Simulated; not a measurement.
**SrF2: how the settings move a relaxation**

How sensitive is a relaxation of SrF2 to its settings? A reference run comes first, then one run with altered input.

Computed with an electronic-structure code (reference: DFT, LDA, all-electron LAPW, scalar-relativistic, unless a step's input says otherwise).

## 1. The starting structure

The structure is cubic, space group Fm-3m (No. 225). The conventional cell has a = 5.681 Å, b = 5.681 Å, c = 5.681 Å, α = 90.00°, β = 90.00°, γ = 90.00°. Sr (site symmetry m-3m) has 8 F at 2.46 Å as nearest neighbours. Around F (site symmetry -43m) lie 4 Sr at 2.46 Å.

As a file:

```xyz
3
Lattice="0.0000 2.8406 2.8406 2.8406 0.0000 2.8406 2.8406 2.8406 0.0000" Properties=species:S:1:pos:R:3 pbc="T T T"
Sr    0.0000    0.0000    0.0000
F     1.4203    1.4203    1.4203
F     4.2609    4.2609    4.2609
```

## 2. The reference run

File input.yaml:

```yaml
crystal:
  lattice:
    - [0.0, 2.840603798, 2.840603798]
    - [2.840603798, 0.0, 2.840603798]
    - [2.840603798, 2.840603798, 0.0]
  atoms:
    - { symbol: Sr, position: [0.0, 0.0, 0.0] }
    - { symbol: F, position: [0.25, 0.25, 0.25] }
    - { symbol: F, position: [0.75, 0.75, 0.75] }
kpoints:
  mp_grid: { grid: [7, 7, 7] }
scf:
  occupations: { method: fermi_dirac, width: 0.02 }
hamiltonian:
  xc: lda
  pseudopotentials: { kind: all_electron, lapw: { basis_error: 0.001 } }
output:
  forces: true
  stress: true
relax:
  f_tol: 0.005
  max_steps: 80
  cell: {}
```

Command:

```console
$ dft run input.yaml --threads 2 --pin off --max-ram 8192MiB --backend cpu --events-out ev --progress --plain --runs-dir out
```

Excerpt of the output:

```text
[...]
Basis set: ecut = 256.77616293290913 eV, 411 PW (Γ), exchange–correlation at level 2
[...]
k-points: 20 of 343
[...]
SCF iter   1: F=—  HF=-91835.715175 eV  |F-HF|=—  |Δ(HF+E_count)|=         —  Δρ=4.63e-2  dr2=1.27e0  ethr=3.01e-3  ⟨swp⟩=2.0  Hψ=3356  notcnv=0
preconditioner: auto → none  [insulator: Δε(μ)=8.980 eV  Ē_g=21.095 eV  σ=0.020 eV  W_gap=1.00  n_scr=14 (ndim 8)  ℏωp=26.9 eV  f_vac=0.031  D(μ)=0.00/eV (n_scr^D=0)  ε∞_Penn≈2.6]
[...]
SCF iter   2: F=—  HF=-91834.606428 eV  |F-HF|=—  |Δ(HF+E_count)|=    1.11e0  Δρ=8.56e-3  dr2=5.34e-2  ethr=1.27e-4  ⟨swp⟩=2.0  Hψ=2886  notcnv=0
[...]
relax step   1: F+E_penalty+E_count = -91834.26750871 eV  Δ(F+E_penalty+E_count) = +0.000e0 eV  max|allowed force component| = 1.002e-17 eV/Å  Δτ_max = 0.0000 Å  P = -0.769 GPa  Ω = 45.842 Å³  (8 SCF iters, accepted)
[...]
Basis set: ecut = 258.7691993295135 eV, 411 PW (Γ), exchange–correlation at level 2
[...]
relax step   2: F+E_penalty+E_count = -91834.26845697 eV  Δ(F+E_penalty+E_count) = -9.483e-4 eV  max|allowed force component| = 2.390e-17 eV/Å  Δτ_max = 0.0000 Å  P = +0.205 GPa  Ω = 45.313 Å³  (5 SCF iters, accepted)
[...]
Basis set: ecut = 258.3501013615763 eV, 411 PW (Γ), exchange–correlation at level 2
[...]
relax step   3: F+E_penalty+E_count = -91834.26852621 eV  Δ(F+E_penalty+E_count) = -6.924e-5 eV  max|allowed force component| = 2.467e-17 eV/Å  Δτ_max = 0.0000 Å  P = -0.004 GPa  Ω = 45.424 Å³  (4 SCF iters, accepted)
[...]
SCF iter   1: F=—  HF=-91834.268526 eV  |F-HF|=—  |Δ(HF+E_count)|=         —  Δρ=2.61e-6  dr2=4.98e-9  ethr=1.19e-11  ⟨swp⟩=4.8  Hψ=2538  notcnv=0
[...]
SCF iter   2: F=-91834.268526 eV  HF=-91834.268526 eV  |F-HF|=4.95e-10  |Δ(HF+E_count)|=   2.11e-8  Δρ=1.23e-6  dr2=1.00e-9  ethr=1.19e-11  ⟨swp⟩=2.0  Hψ=1480  notcnv=0
[...]
relax step   4: F+E_penalty+E_count = -91834.26852625 eV  Δ(F+E_penalty+E_count) = -4.006e-8 eV  max|allowed force component| = 2.390e-17 eV/Å  Δτ_max = 0.0000 Å  P = -0.004 GPa  Ω = 45.424 Å³  stress off target by 3.59e-3 GPa  SCF on the basis re-selected at 
[...]
SCF converged after 2 iterations
Free energy (F): -91834.268526 eV
[...]
E sigma→0 (E₀):  -91834.268526 eV
Fermi energy:    7.925295 eV
[...]
  P = ⅓ Tr σ = -0.0036 GPa (-0.036 kbar)
--- Relaxed structure (3 steps of the walk, 3 accepted, 1 SCFs on fresh bases) ---
[...]
```

Wall time 8 s (2 threads of Arm Neoverse V1, shared host); peak memory 0.29 GiB.

## 3. A run with other settings

Changes to input.yaml since step 2:

```diff
@@ -13,2 +13,3 @@
   occupations: { method: fermi_dirac, width: 0.02 }
+  convergence: { dr2_threshold: 0.0001 }
 hamiltonian:
```

Command:

```console
$ dft run input.yaml --threads 2 --pin off --max-ram 8192MiB --backend cpu --events-out ev --progress --plain --runs-dir out
```

What it wrote, shortened:

```text
Warning: scf.convergence.dr2_threshold = 1e-4 eV is looser than this run's default, which is 1e-7 eV or tighter. The error in the forces grows as the threshold's square root, so leave the key out unless less accurate forces are enough
Warning: relax.cell: scf.convergence.dr2_threshold = 1e-4 eV is looser than the 1e-7 eV advised for a relaxation that steers and ends on the stress on datasets or a basis made for the crystal, by an estimate of what a threshold leaves in their stress. Set scf.convergence.dr2_threshold to [...]
LAPW: plane waves up to 8.209 Å⁻¹, error target 1.0e-3 eV per atom; small_component_spin mean_spin; F in spheres of 1.155 Å, 7 of its electrons in bands, Dirac shells []; Sr in spheres of 1.231 Å, 28 of its electrons in bands, Dirac shells []
[...]
Pseudopotentials: kind: all_electron
Pseudopotential: Sr, LAPW, valence charge 28, Koelling and Harmon's equation, gaussian nucleus
Pseudopotential: F, LAPW, valence charge 7, Koelling and Harmon's equation, gaussian nucleus
Functional definition: SPW92
[...]
Crystal: 3 atoms, lattice volume = 45.842 Å³
Basis set: ecut = 256.77616293290913 eV, 411 PW (Γ), exchange–correlation at level 2
Bands: 26, of which v1, the nominal top of the filled ones, is band 21 counted from 1 (20 counted from 0)
Symmetry: 48 space group operations
Space group: Fm-3m (ITA 225), of the structure as read, at distance tolerance 3.6e-5 Å
k-points: 20 of 343
[...]
SCF iter   1: F=—  HF=-91835.715175 eV  |F-HF|=—  |Δ(HF+E_count)|=         —  Δρ=4.63e-2  dr2=1.27e0  ethr=3.01e-3  ⟨swp⟩=2.0  Hψ=3356  notcnv=0
[...]
relax step   1: F+E_penalty+E_count = -91834.26749886 eV  Δ(F+E_penalty+E_count) = +0.000e0 eV  max|allowed force component| = 6.168e-18 eV/Å  Δτ_max = 0.0000 Å  P = -0.771 GPa  Ω = 45.842 Å³  (6 SCF iters, accepted)
[...]
relax step   3: F+E_penalty+E_count = -91834.26852155 eV  Δ(F+E_penalty+E_count) = -7.174e-5 eV  max|allowed force component| = 3.624e-17 eV/Å  Δτ_max = 0.0000 Å  P = +0.001 GPa  Ω = 45.423 Å³  (2 SCF iters, accepted)
[...]
relax step   4: F+E_penalty+E_count = -91834.26852476 eV  Δ(F+E_penalty+E_count) = -3.213e-6 eV  max|allowed force component| = 4.163e-17 eV/Å  Δτ_max = 0.0000 Å  P = -0.003 GPa  Ω = 45.423 Å³  stress off target by 2.65e-3 GPa  SCF on the basis re-selected at this cell (its energy is not [...]
SCF converged after 2 iterations
Free energy (F): -91834.268525 eV
[...]
E sigma→0 (E₀):  -91834.268525 eV
Fermi energy:    7.924501 eV
[...]
--- Forces (eV/Å), atoms counted from 1 ---
  atom   1  Sr    -0.00000000     0.00000000    -0.00000000
  atom   2  F      0.00000000     0.00000000     0.00000000
  atom   3  F     -0.00000000    -0.00000000    -0.00000000
[...]
--- Stress (GPa, compression-positive) ---
       -0.002648       0.000000      -0.000000
        0.000000      -0.002648       0.000000
       -0.000000       0.000000      -0.002648
  P = ⅓ Tr σ = -0.0026 GPa (-0.026 kbar)
--- Relaxed structure (3 steps of the walk, 3 accepted, 1 SCFs on fresh bases) ---
  F+E_penalty+E_count = -91834.26852476 eV   max|allowed force component| = 4.163e-17 eV/Å   (the final SCF, on the basis selected at the relaxed cell)
  cell:  # Å, volume = 45.4226 Å³
    - [-6.369215041119487e-35, 2.8319180182928796, 2.8319180182928796]
    - [2.8319180182928796, 8.120749177427345e-35, 2.8319180182928796]
    - [2.8319180182928796, 2.8319180182928796, 8.757670681539295e-35]
  atoms:
    - { symbol: Sr, position: [-2.603561967581419e-35, 1.0968948555139577e-35, 3.817429513924833e-35] }
    - { symbol: F, position: [0.25, 0.25, 0.25] }
    - { symbol: F, position: [0.7499999999999999, 0.7499999999999999, 0.7499999999999999] }
```

Wall time 6.8 s (2 threads of Arm Neoverse V1, shared host); peak memory 0.28 GiB.

## 4. A look at that input

This run ends as converged, with warnings (force scf threshold loose, stress scf threshold loose). Its log warns: «scf.convergence.dr2_threshold = 1e-4 eV is looser than this run's default, which is 1e-7 eV or tighter. The error in the forces grows as the threshold's square root ...»

The threshold asked is loose, but the program put off the close and ended at dr2 = 2.9e-7, so little accuracy was lost here.

The way back: delete scf.convergence.dr2_threshold (the default then holds).

With the changed convergence setting the energy agrees within 0.5 meV/atom. Cost: 12 SCF cycles against 19.

## 5. All runs together

| run | ending | energy change | pressure (GPa) | gap (eV) | force (eV/Å) | cycles | time |
| --- | --- | --- | --- | --- | --- | --- | --- |
| reference | converged | 0 | 0.0 | 6.98 | 0.00 | 19 | 8 s |
| 1: dr2_threshold 0.0001 | converged | 0.0 meV/atom | 0.0 | 6.98 | 0.00 | 12 | 6.8 s |

What this shows: With the changed convergence setting the energy agrees within 0.5 meV/atom. Cost: 12 SCF cycles against 19.
